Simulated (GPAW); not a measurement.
Set up this calculation in GPAW 26.7.0, as an ASE script.

```yaml
Task: relaxation of cell and atoms
Functional: PBE
Dispersion: D3
Potentials_or_basis: GPAW PAW data sets (gpaw-data 1.2.1)
Cutoff: 600 eV
Basis: pw
k_mesh: 6 × 6 × 4
Occupations: fermi-dirac, width 0.05 eV
Spin: no spin polarisation
Maxiter: 150
Optimizer: FIRE
Fmax: 0.02 eV/Å
Max_steps: 60
```

The structure of PtS2 lies in POSCAR:

```
PtS2
1.0
    3.5432000000      0.0000000000      0.0000000000
   -1.7716000000      3.0685012107      0.0000000000
    0.0000000000      0.0000000000      5.0388000000
Pt S
1 2
Direct
    0.0000000000      0.0000000000      0.0000000000
    0.6666666667      0.3333333333      0.7730000000
    0.3333333333      0.6666666667      0.2270000000
```

The input as run:

run.py

```python
from ase.calculators.mixing import SumCalculator
from ase.filters import FrechetCellFilter
from ase.io import read, write
from ase.optimize import FIRE
from dftd3.ase import DFTD3
from gpaw import GPAW, PW

atoms = read('POSCAR')

calc = GPAW(mode=PW(600),
            xc='PBE',
            kpts={'size': (6, 6, 4), 'gamma': True},
            occupations={'name': 'fermi-dirac', 'width': 0.05},
            nbands=26,
            convergence={'density': 1e-05, 'energy': 1e-05},
            maxiter=150,
            txt='gpaw.txt')
atoms.calc = SumCalculator([calc, DFTD3(method='pbe', damping='d3zero')])
opt = FIRE(FrechetCellFilter(atoms), trajectory='relax.traj', logfile='-')
done = opt.run(fmax=0.02, steps=60)
calc.write('gs.gpw')
write('result.traj', atoms)
print('Converged:', done)
print('Cell:', atoms.cell.cellpar().round(4))
print('Volume:', round(atoms.get_volume(), 4))
print(atoms.get_scaled_positions().round(5))
```

Potentials or basis: GPAW PAW data sets (gpaw-data 1.2.1), pw.

The run is started by

```console
$ OMP_NUM_THREADS=1 python run.py
```

It gave:

| Property | Result |
| --- | --- |
| Relaxed volume | 17.29 Å³/atom |
| Relaxed cell | a = 3.609 Å, b = 3.609 Å, c = 4.599 Å, α = 90.00°, β = 90.00°, γ = 120.00° |
| Space group after relaxing (to 0.05 Å) | P-3m1 (No. 164) |
| Energy gained by relaxing | 52.6 meV/atom |
| Ionic steps | 51 |
| Pressure after relaxing | 0.0 GPa |
| Largest force after relaxing | 0.003 eV/Å |
| Band gap on the k mesh | none (metal or under the smearing width) |
| Dispersion energy per atom | -0.360 eV |

Caveat: the real-space grid changes only in steps as the cell moves; pairwise dispersion overbinds metals, which lowers pressure and volume.

Wall time 13 min on 1 thread of Arm Neoverse V2, with other jobs on the host, peak memory 0.45 GiB.
